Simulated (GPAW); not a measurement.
Here is a GPAW 26.7.0 calculation.

run.py

```python
import numpy as np
from ase.dft.bandgap import bandgap
from ase.io import read, write
from ase.units import GPa
from gpaw import GPAW, PW
from gpaw.spinorbit import soc_eigenstates

atoms = read('InAs.cif')

calc = GPAW(mode=PW(600),
            xc='revPBE',
            kpts={'size': (5, 5, 3), 'gamma': True},
            occupations={'name': 'fermi-dirac', 'width': 0.05},
            nbands=31,
            convergence={'density': 1e-05, 'energy': 1e-05},
            maxiter=150,
            txt='gpaw.txt')
atoms.calc = calc
energy = atoms.get_potential_energy()
forces = atoms.get_forces()
stress = atoms.get_stress()
calc.write('gs.gpw')
write('result.traj', atoms)
print(f'Energy: {energy:.6f} eV')
print('Forces (eV/A):')
print(forces.round(4))
print('Stress (GPa):', (stress / GPa).round(3))
print('Fermi level:', round(calc.get_fermi_level(), 4), 'eV')
print(f'Gap: {bandgap(calc)[0]:.4f} eV, direct: {bandgap(calc, direct=True)[0]:.4f} eV')

path = atoms.cell.bandpath('GMKGALHA,LM,KH', npoints=80, eps=1e-4)
bs_calc = calc.fixed_density(kpts=path, symmetry='off', nbands=52,
                             convergence={'bands': 'CBM+6.0', 'eigenstates': 1e-6}, txt='bands.txt')
bs = bs_calc.band_structure()
bs.write('bs.json')
print(f'Gap on the path: {bandgap(bs_calc)[0]:.4f} eV')

soc = soc_eigenstates(bs_calc, theta=90, phi=0)
np.savetxt('soc_bands.dat', soc.eigenvalues(), fmt='%.4f')
mesh = soc_eigenstates('gs.gpw', theta=90, phi=0)
np.savetxt('soc_mesh.dat', mesh.eigenvalues(), fmt='%.4f')
print('Fermi level with spin-orbit coupling:', round(mesh.fermi_level, 4), 'eV')
```

InAs.cif

```cif
data_InAs
_cell_length_a 4.31139970
_cell_length_b 4.31139970
_cell_length_c 7.08878558
_cell_angle_alpha 90.00000000
_cell_angle_beta 90.00000000
_cell_angle_gamma 120.00000000
_space_group_name_H-M_alt 'P6_3mc'
_space_group_name_Hall 'P 6c -2c'
_space_group_IT_number 186
loop_
_space_group_symop_operation_xyz
'x,y,z'
'x-y,x,z+1/2'
'-y,x-y,z'
'-x,-y,z+1/2'
'-x+y,-x,z'
'y,-x+y,z+1/2'
'y,x,z+1/2'
'x,x-y,z'
'x-y,-y,z+1/2'
'-y,-x,z'
'-x,-x+y,z+1/2'
'-x+y,y,z'
loop_
_atom_site_label
_atom_site_type_symbol
_atom_site_symmetry_multiplicity
_atom_site_Wyckoff_symbol
_atom_site_fract_x
_atom_site_fract_y
_atom_site_fract_z
_atom_site_occupancy
In1 In 2 b 0.3333333333 0.6666666667 0.0005881400 1
As1 As 2 b 0.3333333333 0.6666666667 0.3749118600 1
```

Potentials or basis: the program's PAW data sets (release 1.2.1) made for this functional, pw.

Run with:

```console
$ OMP_NUM_THREADS=1 python run.py
```

Problem. Predict the largest force.

Solution. 0.023 eV/Å.

Problem. Predict the band gap along the path.

Solution. 0.03 eV, indirect (least direct gap 0.05 eV).

Problem. Estimate the band gap on the k mesh.

Solution. 0.06 eV, direct.

Problem. Estimate the pressure.

Solution. 3.1 GPa.

Levels at the corners of the path, in eV from the valence-band top:
| point | band 33 | band 34 | band 35 | band 36 | band 37 | band 38 | band 39 | band 40 |
| --- | --- | --- | --- | --- | --- | --- | --- | --- |
| Γ | -0.30 | -0.30 | -0.02 | -0.02 | 0.03 | 0.03 | 0.65 | 0.65 |
| M | -1.97 | -1.97 | -1.07 | -1.07 | 1.60 | 1.60 | 2.00 | 2.00 |
| K | -2.56 | -2.56 | -2.28 | -2.28 | 2.56 | 2.56 | 3.79 | 3.99 |
| Γ | -0.30 | -0.30 | -0.02 | -0.02 | 0.03 | 0.03 | 0.65 | 0.65 |
| A | -0.52 | -0.52 | -0.52 | -0.52 | 1.18 | 1.18 | 1.18 | 1.18 |
| L | -1.77 | -1.77 | -1.77 | -1.77 | 1.37 | 1.37 | 1.37 | 1.37 |
| H | -1.55 | -1.55 | -1.50 | -1.50 | 2.02 | 2.02 | 2.10 | 2.10 |
| A | -0.52 | -0.52 | -0.52 | -0.52 | 1.18 | 1.18 | 1.18 | 1.18 |
| L | -1.77 | -1.77 | -1.77 | -1.77 | 1.37 | 1.37 | 1.37 | 1.37 |
| M | -1.97 | -1.97 | -1.07 | -1.07 | 1.60 | 1.60 | 2.00 | 2.00 |
| K | -2.56 | -2.56 | -2.28 | -2.28 | 2.56 | 2.56 | 3.79 | 3.99 |
| H | -1.55 | -1.55 | -1.50 | -1.50 | 2.02 | 2.02 | 2.10 | 2.10 |

Caveat: spin-orbit coupling was added after a scalar SCF, so levels and gaps hold it while energy, forces, pressure and moments don't; this program's spin-orbit splittings come out too wide for heavy elements. revPBE gaps usually lie below the measured ones, often by a third to a half.

Cost: the revPBE band structure behind this (4 atoms in its input) needed 2.5 min of wall time on one thread of Arm Neoverse V2. The host was shared with other jobs.
